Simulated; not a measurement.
## InP: In on a P site

Theory: DFT PBE, scalar-relativistic, plane waves, PAW. (420 eV cutoff, 2×2×2 k-mesh, shifted by half a step, Gaussian smearing of 0.02 eV, collinear spin in charge -1 alone)

Host crystal, relaxed:

```
In P
1.0
     0.00000    2.97989    2.97989
     2.97989    0.00000    2.97989
     2.97989    2.97989    0.00000
In P
1 1
Direct
  0.00000 0.00000 0.00000
  0.25000 0.25000 0.25000
```

Supercell of 32 atoms, rows in host cell vectors: 1 -3 1; -3 1 1; 1 1 -3. Atoms relax at the host's cell, keeping the symmetry that the supercell leaves at the site. The cell is small, so energies carry finite-size errors of tenths of an eV. The host's Kohn–Sham gap is 0.44 eV. Atoms are taken from and returned to the elements' standard states. Charged cells are corrected for image charges with the computed static dielectric tensor (mean 15.1) and aligned with the host's potential at far atoms (alignment terms reach 0.53 eV; the program doubts the alignment in some charges, where it is up to 0.53 eV). No band-filling term is added, and the Fermi level counts from the host's valence band top.

Defect: In on a P site at (0.250, 0.250, 0.250) of the host cell.

Question: What is the formation energy of the neutral defect?

Answer: 2.79 eV.

Question: Does the neutral defect carry a moment, and how do its surroundings relax?

Answer: The neutral run had no spin polarisation, so a moment wasn't tested. The nearest neighbours before are 4 In at 2.58 Å; after relaxation the atoms near the site are 4 In at 2.77 Å; the largest move is 0.19 Å.

Question: Charges 0, -1, -2 were computed. Which is stable where in the gap?

Answer: Among the charges computed the stable one is 0 at the valence band top and stays so across the gap. In charge -1, -2 the extra carrier would gain by moving to a band edge of the host, so it isn't bound in the gap. In charge 0, -1 the cell has partly filled bands: a level of the defect may be part filled, the carrier may sit in the host's bands, or levels may cross between the k points, so transitions that involve it are doubtful. Levels between neighbouring charges: (0/-1) 0.57 eV, (-1/-2) 0.82 eV.

Cost: 6 of the runs behind this took 5.6 s to 2.1 min of wall time each (median 44 s), on 1 to 4 threads of Arm Neoverse V2 (where recorded). Among them: PBE single point, 11 s on 4 threads; PBE relaxation (3 runs), 56 s to 2.1 min each on 4 threads. Launch command of the longest: `dft run input.yaml --threads 4 --pin off --max-ram 6144MiB --backend cpu --events-out ev --progress --plain --runs-dir out`. This isn't a like-for-like benchmark. Some machines were shared, and the program was a development build.
